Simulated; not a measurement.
Computed with DFT PBEsol, scalar-relativistic, plane waves, PAW. Cutoff 420 eV, Γ-centred k meshes of 256 to 2744 points, fixed occupations in insulators, in metals Fermi–Dirac smearing of 0.15 eV (Gaussian, 0.2 eV, where magnetic), no spin polarisation. Values of metals depend on mesh and smearing. Spin–orbit coupling is left out. Each crystal stands at its own equilibrium volume, in the symmetry named.

Task: Order these crystals by the Debye temperature from the elastic constants, lowest first.
A. SrSnP (P4/nmm, 6 atoms in the cell, 27.7 Å³/atom, Sn next to 1 P)
B. C (P6_3/mmc, 4 atoms in the cell, 5.6 Å³/atom, C next to 4 C)
C. ZrS (Fm-3m, 2 atoms in the cell, 17.3 Å³/atom, Zr next to 6 S)
D. AlN (P6_3mc, 4 atoms in the cell, 10.5 Å³/atom, Al next to 4 N)
E. InAs (F-43m, 2 atoms in the cell, 28.2 Å³/atom, In next to 4 As)

Result: E (237 K), A (258 K), C (400 K), D (914 K), B (2240 K).

Run times: 5 timed runs behind this (PBEsol elastic-constant; inputs of 2 to 6 atoms) needed 38 s to 8.2 min of wall time each (median 3.5 min), on 1 to 2 threads of Arm Neoverse V2 or Intel Xeon 6975P-C (Granite Rapids). The hosts were shared with other jobs. The program was a development build.
